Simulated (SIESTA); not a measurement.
Mo2C:

```
Mo C
1.0
     3.05605    0.00000    0.00000
    -1.52802    2.64662    0.00000
     0.00000    0.00000    4.63896
Mo C
2 1
Direct
  0.66667 0.33333 0.75023
  0.33333 0.66667 0.24977
  0.00000 0.00000 0.50000
```

The cell comes from a database or a generator and needn't be the stable form of this composition.

Base run:

| Property | Result |
| --- | --- |
| Program | SIESTA 5.4.2 |
| Functional | PBEsol |
| Potentials or basis | PseudoDojo 0.4 standard (PBEsol files) |
| Basis | DZP (energy shift 0.003 Ry; two zetas on semicore shells) |
| Grid cutoff | 800 Ry |
| Energy shift | 0.003 Ry |
| k mesh | 10 × 10 × 6 |
| Occupations | fermi-dirac, width 0.05 eV |
| Spin | no spin polarisation |

Its results: band gap on the k mesh none (metal or under the smearing width); pressure -1.9 GPa; largest force 0.347 eV/Å.

Question: The run is repeated on the same cell with these changes: functional from PBEsol to LDA; potentials or basis from PseudoDojo 0.4 standard (PBEsol files) to PseudoDojo 0.4 standard (LDA files). What comes out?

Answer: Band gap on the k mesh none (metal or under the smearing width); pressure -6.6 GPa; largest force 0.235 eV/Å.

Caveats: the basis of atomic orbitals isn't converged, which shifts pressures, moduli and gaps.

Not every run made on this cell is shown here.

Wall-clock times with 3 atoms in the input: LDA band structure, 74 s on one thread of AMD EPYC 9R45 (Zen 5); PBEsol band structure, 2.2 min on one thread of Arm Neoverse V1. Launch command: `siesta < Mo2C.fdf > Mo2C.out 2>&1`. This isn't a like-for-like benchmark. The hosts were shared with other jobs.
